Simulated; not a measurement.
# Ge2Mo (I4/mmm): relaxation of cell and atoms with revPBE

Aim: the relaxation of cell and atoms of Ge2Mo with revPBE.

Program: an electronic-structure code. These are calculated values, not measurements. Logs are shortened: lines on timing, memory, paths and dates and some standing lists are left out, and cuts for length are marked.

## Step 1: Starting point

Symmetry: I4/mmm, No. 139, tetragonal system. The conventional cell has a = 3.320 Å, b = 3.320 Å, c = 8.186 Å, α = 90.00°, β = 90.00°, γ = 90.00°. Around Mo (site symmetry 4/mmm) lie 10 Ge at 2.70 to 2.77 Å. Ge (site symmetry 4mm) has 5 Ge at 2.65 to 2.76 Å and 5 Mo at 2.70 to 2.77 Å as nearest neighbours.

The cell comes from a database or a generator and needn't be the stable form of this composition.

## Step 2: Relaxation of cell and atoms, revPBE

File input.yaml:

```yaml
crystal:
  lattice:
    - [-1.6600964644, 1.6600964644, 4.0931896642]
    - [1.6600964644, -1.6600964644, 4.0931896642]
    - [1.6600964644, 1.6600964644, -4.0931896642]
  atoms:
    - { symbol: Mo, position: [0.0, 0.0, 0.0] }
    - { symbol: Ge, position: [0.33832571, 0.33832571, 0.0] }
    - { symbol: Ge, position: [0.66167429, 0.66167429, 0.0] }
hamiltonian:
  xc: revpbe
  pseudopotentials: { kind: paw }
kpoints:
  mp_grid: { grid: [11, 11, 11] }
scf:
  occupations: { method: fermi_dirac, width: 0.05 }
output:
  forces: true
  stress: true
  eigenvalues: true
  write_density: true
  write_potential: true
  elf: true
  volumetric_format: npy
relax:
  f_tol: 0.01
  max_steps: 40
  cell: { stress_tol: 0.05 }
```

Potentials or basis: built-in PAW.

Command:

```sh
dft run input.yaml --threads 2 --pin off --max-ram 5632MiB --backend cpu --events-out ev --progress --plain --runs-dir out
```

The program printed:

```text
Warning: RAYON_NUM_THREADS=2 ignored (pool sized by the plan → 2); use --threads N
Engine: dft, aarch64-unknown-linux-gnu
Pseudopotentials: kind: paw
Pseudopotential: Mo, paw, valence charge 14, recommended cutoff 420 eV (normal), Mo.paw
Pseudopotential: Ge, paw, valence charge 14, recommended cutoff 420 eV (normal), Ge.paw
Functional definition: revPBE
  parameter kappa = 1.245
  parameter beta = 0.06672455060314922
  exchange = pbe_x(kappa = kappa, mu = beta*pi^2/3)
  correlation = pbe_c(beta = beta)
Crystal: 3 atoms, lattice volume = 45.122 Å³
Basis set: ecut = 420 eV, 897 PW (Γ), exchange–correlation on 64×64×64 points (8 copies of the dense FFT grid, shifted against one another)
Bands: 26, of which v1, the nominal top of the filled ones, is band 21 counted from 1 (20 counted from 0)
Symmetry: 16 space group operations
Space group: I4/mmm (ITA 139), of the structure as read, at distance tolerance 3.6e-5 Å
k-points: 126 of 1331
Non-local potential: Mo, projectors of the file, l = 0: 3, l = 1: 2, l = 2: 2, l = 3: 1
Non-local potential: Ge, projectors of the file, l = 0: 2, l = 1: 2, l = 2: 3, l = 3: 1
PAW form: soft (Blöchl's): semilocal exchange-correlation on the pseudo side does not see the compensation charge
PAW frozen core: Mo, regenerated for the run's functional, and the local potential with it (the file was generated under x = pbe(κ = 0.804, μ = 0.2195149727645171), c = pbe(β = 0.06672455060314922))
PAW frozen core: Ge, regenerated for the run's functional, and the local potential with it (the file was generated under x = pbe(κ = 0.804, μ = 0.2195149727645171), c = pbe(β = 0.06672455060314922))
PAW one-centre angular grid: Mo, 590 points (default); XC on 64 Gauss nodes
PAW one-centre angular grid: Ge, 590 points (default); XC on 64 Gauss nodes
Initial density: superposition of atomic densities (neutral atoms: chi_scale 0, normalization atom), corrected by the library's trained network
Initial wavefunctions: pseudopotential atomic-orbital guess
Functional: x = revpbe(κ = 1.245, μ = 0.2195149727645171), c = pbe(β = 0.06672455060314922)
SCF iter   1: F=—  HF=-13559.452916 eV  |F-HF|=—  |Δ(HF+E_count)|=         —  Δρ=4.61e-3  dr2=9.67e-3  ethr=1.77e-3  ⟨swp⟩=5.9  Hψ=13304  notcnv=0
preconditioner: auto → Kerker (q_TF=auto, 2.696 Å⁻¹)  [metal: Δε(μ)=0.025 eV  Ē_g=19.666 eV  σ=0.050 eV  W_gap=0.13  n_scr=14 (ndim 8)  ℏωp=32.2 eV  f_vac=0.000  D(μ)=0.69/eV (n_scr^D=2)]
SCF iter   2: F=—  HF=-13559.453030 eV  |F-HF|=—  |Δ(HF+E_count)|=   1.14e-4  Δρ=2.16e-3  dr2=1.39e-3  ethr=2.30e-5  ⟨swp⟩=1.8  Hψ=4772  notcnv=0
SCF iter   3: F=—  HF=-13559.453082 eV  |F-HF|=—  |Δ(HF+E_count)|=   5.17e-5  Δρ=7.64e-4  dr2=2.34e-4  ethr=3.31e-6  ⟨swp⟩=1.1  Hψ=3251  notcnv=0
SCF iter   4: F=—  HF=-13559.453052 eV  |F-HF|=—  |Δ(HF+E_count)|=   3.02e-5  Δρ=1.22e-4  dr2=6.34e-6  ethr=5.57e-7  ⟨swp⟩=2.0  Hψ=4081  notcnv=0
SCF iter   5: F=—  HF=-13559.453064 eV  |F-HF|=—  |Δ(HF+E_count)|=   1.27e-5  Δρ=6.30e-5  dr2=1.71e-6  ethr=1.51e-8  ⟨swp⟩=2.0  Hψ=5371  notcnv=0
SCF iter   6: F=-13559.453063 eV  HF=-13559.453063 eV  |F-HF|=2.48e-8  |Δ(HF+E_count)|=   1.41e-6  Δρ=1.70e-5  dr2=6.48e-8  ethr=2.38e-10  ⟨swp⟩=7.0  Hψ=21085  notcnv=0
SCF 1 converged in 6 iterations: F = -13559.453063 eV  dr2 = 6.48e-8
relax step   1: F+E_penalty+E_count = -13559.45306296 eV  Δ(F+E_penalty+E_count) = +0.000e0 eV  max|allowed force component| = 1.295e-1 eV/Å  Δτ_max = 0.0000 Å  P = +5.951 GPa  Ω = 45.122 Å³  (6 SCF iters, dr2 threshold 1.00e-7 eV, accepted)
Crystal: 3 atoms, lattice volume = 47.722 Å³
Basis set: ecut = 420 eV, 905 PW (Γ), exchange–correlation on 64×64×64 points (8 copies of the dense FFT grid, shifted against one another)
Initial density: handed on by an earlier stage of this run
Initial wavefunctions: those handed on with the density
iter 1 solved again at ethr=5.63e-6 eV; its pass at ethr=3.10e-3 eV (dr2=2.36e-3 eV) is discarded
SCF iter   1: F=—  HF=-13559.471261 eV  |F-HF|=—  |Δ(HF+E_count)|=         —  Δρ=2.68e-3  dr2=2.41e-3  ethr=5.63e-6  ⟨swp⟩=2.0  Hψ=17774  notcnv=0
preconditioner: auto → Kerker (q_TF=auto, 2.671 Å⁻¹)  [metal: Δε(μ)=0.007 eV  Ē_g=19.371 eV  σ=0.050 eV  W_gap=0.03  n_scr=14 (ndim 8)  ℏωp=31.3 eV  f_vac=0.000  D(μ)=0.91/eV (n_scr^D=2)]
[... 20 lines left out ...]
SCF iter   1: F=—  HF=-13559.482652 eV  |F-HF|=—  |Δ(HF+E_count)|=         —  Δρ=1.66e-4  dr2=4.09e-6  ethr=7.49e-9  ⟨swp⟩=3.0  Hψ=17737  notcnv=0
preconditioner: auto → Kerker (q_TF=auto, 2.680 Å⁻¹)  [metal: Δε(μ)=0.023 eV  Ē_g=19.484 eV  σ=0.050 eV  W_gap=0.12  n_scr=14 (ndim 8)  ℏωp=31.7 eV  f_vac=0.000  D(μ)=0.87/eV (n_scr^D=2)]
SCF iter   2: F=—  HF=-13559.482667 eV  |F-HF|=—  |Δ(HF+E_count)|=   1.50e-5  Δρ=9.28e-5  dr2=1.43e-6  ethr=7.49e-9  ⟨swp⟩=1.0  Hψ=3276  notcnv=0
SCF iter   3: F=-13559.482667 eV  HF=-13559.482667 eV  |F-HF|=2.27e-8  |Δ(HF+E_count)|=   1.18e-7  Δρ=1.20e-5  dr2=4.56e-8  ethr=7.14e-10  ⟨swp⟩=6.0  Hψ=20763  notcnv=0
SCF 4 converged in 3 iterations: F = -13559.482667 eV  dr2 = 4.56e-8
relax step   4: F+E_penalty+E_count = -13559.48266716 eV  Δ(F+E_penalty+E_count) = -8.321e-5 eV  max|allowed force component| = 5.491e-3 eV/Å  Δτ_max = 0.0012 Å  P = +0.002 GPa  Ω = 46.708 Å³  energy of the carried Pulay correction = -4.759e-4 eV  (3 SCF iters, dr2 threshold 3.00e-7 eV, accepted)
Basis set: ecut = 420 eV, 905 PW (Γ), exchange–correlation on 72×72×72 points (8 copies of the dense FFT grid, shifted against one another)
Initial wavefunctions: pseudopotential atomic-orbital guess (no wavefunctions were taken with the density)
iter 1 solved again at ethr=3.91e-8 eV; its pass at ethr=3.10e-3 eV (dr2=1.64e-5 eV) is discarded
SCF iter   1: F=—  HF=-13559.481321 eV  |F-HF|=—  |Δ(HF+E_count)|=         —  Δρ=1.12e-3  dr2=1.25e-5  ethr=3.91e-8  ⟨swp⟩=2.9  Hψ=20797  notcnv=0
preconditioner: auto → Kerker (q_TF=auto, 2.680 Å⁻¹)  [metal: Δε(μ)=0.024 eV  Ē_g=19.484 eV  σ=0.050 eV  W_gap=0.12  n_scr=14 (ndim 8)  ℏωp=31.7 eV  f_vac=0.000  D(μ)=0.87/eV (n_scr^D=2)]
SCF iter   2: F=—  HF=-13559.482667 eV  |F-HF|=—  |Δ(HF+E_count)|=   1.35e-3  Δρ=5.70e-4  dr2=3.26e-6  ethr=2.98e-8  ⟨swp⟩=1.0  Hψ=3278  notcnv=0
SCF iter   3: F=—  HF=-13559.483133 eV  |F-HF|=—  |Δ(HF+E_count)|=   4.66e-4  Δρ=1.54e-5  dr2=1.39e-7  ethr=7.77e-9  ⟨swp⟩=1.0  Hψ=3276  notcnv=0
SCF iter   4: F=—  HF=-13559.483133 eV  |F-HF|=—  |Δ(HF+E_count)|=   5.90e-8  Δρ=3.07e-6  dr2=3.39e-9  ethr=3.32e-10  ⟨swp⟩=2.0  Hψ=5419  notcnv=0
SCF iter   5: F=—  HF=-13559.483133 eV  |F-HF|=—  |Δ(HF+E_count)|=  1.46e-10  Δρ=1.24e-6  dr2=5.24e-10  ethr=8.08e-12  ⟨swp⟩=2.7  Hψ=5483  notcnv=0
SCF iter   6: F=—  HF=-13559.483133 eV  |F-HF|=—  |Δ(HF+E_count)|=  1.13e-10  Δρ=5.29e-7  dr2=1.15e-10  ethr=1.25e-12  ⟨swp⟩=2.0  Hψ=4536  notcnv=0
SCF iter   7: F=-13559.483133 eV  HF=-13559.483133 eV  |F-HF|=3.64e-12  |Δ(HF+E_count)|=  3.64e-12  Δρ=1.37e-7  dr2=1.01e-11  ethr=1.00e-12  ⟨swp⟩=5.0  Hψ=12716  notcnv=0
SCF 5 converged in 7 iterations: F = -13559.483133 eV  dr2 = 1.01e-11
relax step   5: F+E_penalty+E_count = -13559.48313258 eV  Δ(F+E_penalty+E_count) = -4.654e-4 eV  max|allowed force component| = 5.407e-3 eV/Å  Δτ_max = 0.0000 Å  P = +0.003 GPa  Ω = 46.708 Å³  stress off target by 2.39e-2 GPa  SCF on the basis re-selected at this cell (its energy is not comparable with the rows above)  (7 SCF iters)
basis re-selected at this cell: Δ(F+E_penalty+E_count) = -4.654e-4 eV, ΔP = +0.001 GPa vs the last step (what re-selecting the basis moved, of the pressure what is left beyond the Pulay correction that the steps carried, after the strain that the cell walked since its last selection, with what the two solves' SCF thresholds leave and, on support functions, any second-order correction that the steps lacked; it is no measure of the basis error at this ecutwfc). The dense FFT grid was sized anew with the basis: this SCF ran on 36×36×36 points, the steps before it on 32×32×32, so part of this shift can come from that change (see relax.cell in the input reference). This SCF's stress stands 2.39e-2 GPa from its target on what of the cell is left free (relax.cell.stress_tol is 5.00e-2 GPa) and its largest allowed force component is 5.41e-3 eV/Å (relax.f_tol is 1.00e-2 eV/Å): within both
SCF converged after 7 iterations
Free energy (F): -13559.483133 eV
Harris-Foulkes:  -13559.483133 eV  (|F-HF|=3.64e-12)
Internal energy: -13559.476162 eV  (E = F + TS)
E sigma→0 (E₀):  -13559.479647 eV
Entropy (-TS):   -0.006971 eV (-2.324 meV/atom)
Fermi energy:    16.412231 eV
--- Per-component energies (eV) ---
  E_band       = -197.992744
  E_kinetic    = 665.762891
  E_local      = -4735.849103  (includes V_loc(G=0)·N_el)
  E_nonlocal   = 979.397626
  E_hartree    = 2010.088801
  E_xc         = -336.207412
  E_vxc        = -360.058666  (∫ρ·V_xc dr)
  E_paw        = -7254.174457  (= ΣΔE_a)
  E_vpaw       = -767.423786  (= ΣTr[D̂ρ^β])
  E_aug_tail   = 0.000713  (compensation charges beyond the density's cutoff)
  E_ewald      = -4888.168538
  E_core_change = -0.326684  (= ΣΔE_core)
  E_smearing   = -0.006971  (= −TS)
  E_closure    = 0.000000  (closes the sum)
  Σ components = -13559.483133   (vs F -13559.483133, Δ=0.00e0)
--- Forces (eV/Å), atoms counted from 1 ---
  atom   1  Mo     0.00000000    -0.00000000     0.00000000
  atom   2  Ge     0.00000000     0.00000000    -0.00540724
  atom   3  Ge    -0.00000000     0.00000000     0.00540724
  max |Σ_I F_I| component: 4.16e-17 eV/Å
--- Stress (GPa, compression-positive) ---
       -0.007439       0.000000       0.000000
        0.000000      -0.007439       0.000000
        0.000000       0.000000       0.023876
  P = ⅓ Tr σ = 0.0030 GPa (0.030 kbar)
--- Band table (eV; the first three rows and the last of 126) ---
  k-point 0: bands = ["-44.4516", "-18.5525", "-18.5224", "-18.5224", "-8.2428", "-8.2414", "-8.2225", "-8.2022", "-8.2022", "-8.1713", "-8.1644", "-8.1631", "-8.1631", "-8.1240", "3.2005", "10.7159", "11.7030", "13.9509", "14.2349", "14.2349", "16.8125", "19.1128", "19.8180", "19.9969", "19.9969", "21.1162"]
  k-point 1: bands = ["-44.4501", "-18.5500", "-18.5341", "-18.5329", "-8.2458", "-8.2366", "-8.2243", "-8.2056", "-8.2015", "-8.1714", "-8.1664", "-8.1661", "-8.1545", "-8.1218", "3.4320", "10.9183", "11.3422", "13.7905", "13.9950", "14.7919", "16.0789", "18.2140", "19.4069", "20.0305", "20.2141", "20.4299"]
  k-point 2: bands = ["-44.4461", "-18.5644", "-18.5609", "-18.5434", "-8.2602", "-8.2269", "-8.2238", "-8.2110", "-8.1961", "-8.1751", "-8.1722", "-8.1579", "-8.1470", "-8.1142", "4.1015", "10.7964", "11.3621", "12.8241", "14.1529", "14.6678", "15.3922", "17.6297", "19.3754", "19.9716", "20.0251", "20.1905"]
  k-point 125: bands = ["-44.4507", "-18.5598", "-18.5346", "-18.5213", "-8.2928", "-8.2500", "-8.2439", "-8.2375", "-8.2366", "-8.1574", "-8.1297", "-8.1296", "-8.1245", "-8.1066", "4.9415", "6.3820", "13.5052", "14.6179", "15.7053", "15.7528", "15.9700", "16.1572", "17.3277", "19.6976", "20.7763", "23.5731"]
--- Relaxed structure (4 steps of the walk, 4 accepted, 1 SCFs on fresh bases) ---
  F+E_penalty+E_count = -13559.48313258 eV   max|allowed force component| = 5.407e-3 eV/Å   (the final SCF, on the basis selected at the relaxed cell)
  cell:  # Å, volume = 46.7076 Å³
    - [-1.6750372793598252, 1.6750372793598252, 4.161777600642641]
    - [1.6750372793598252, -1.6750372793598252, 4.161777600642641]
    - [1.6750372793598252, 1.6750372793598252, -4.161777600642641]
  atoms:
    - { symbol: Mo, position: [-6.6219883601301914e-21, -6.621988360131083e-21, -8.87017091008795e-34] }
    - { symbol: Ge, position: [0.3383464173306645, 0.3383464173306645, 3.334805207357927e-34] }
    - { symbol: Ge, position: [0.6616535826693355, 0.6616535826693355, 2.475655598861834e-35] }
```

It took 39 s on 2 threads of Arm Neoverse N1, shared host; peak memory 0.46 GiB.

What came out:

```yaml
Free_energy: -13559.4831 eV
Relaxed_volume: 15.57 Å³/atom
Relaxed_cell: a = 4.789 Å, b = 4.789 Å, c = 4.789 Å, α = 139.05°, β = 139.05°, γ = 59.30°
Space_group_after_relaxing_to_0.05_Å: I4/mmm (No. 139)
Energy_gained_by_relaxing: 10.0 meV/atom
Ionic_steps: 5
Pressure_after_relaxing: 0.0 GPa
Largest_force_after_relaxing: 0.005 eV/Å
Band_gap_on_the_k_mesh: none (metal or under the smearing width)
```

Forces on the atoms (eV/Å):
```
Mo   0.000  0.000  0.000
Ge   0.000  0.000 -0.005
Ge   0.000  0.000  0.005
```

The path:
```
step  energy change (eV)  largest force (eV/Å)  volume (Å³)
   1              0.0000                0.1295        45.12
   2             -0.0188                0.0532        47.72
   3             -0.0295                0.0208        46.76
   4             -0.0296                0.0055        46.71
   5             -0.0301                0.0054        46.71
```

Final structure:
```xyz
3
Lattice="-1.6750 1.6750 4.1618 1.6750 -1.6750 4.1618 1.6750 1.6750 -4.1618" Properties=species:S:1:pos:R:3 pbc="T T T"
Mo    0.0000    0.0000    0.0000
Ge    0.0000    0.0000    2.8162
Ge    0.0000    0.0000    5.5073
```

Levels at points of the mesh, in eV from the Fermi level:
| k point | band 18 | band 19 | band 20 | band 21 | band 22 | band 23 | band 24 | band 25 |
| --- | --- | --- | --- | --- | --- | --- | --- | --- |
| (0.00, 0.00, 0.00) | -2.46 | -2.18 | -2.18 | 0.40 | 2.70 | 3.41 | 3.58 | 3.58 |

Caveat: the plane-wave basis is chosen anew once the cell has moved, so the energies of steps on either side of that aren't comparable; the PAW data sets come from PBE, with cores solved anew for the run's functional, which leaves a small shift of forces and pressure.
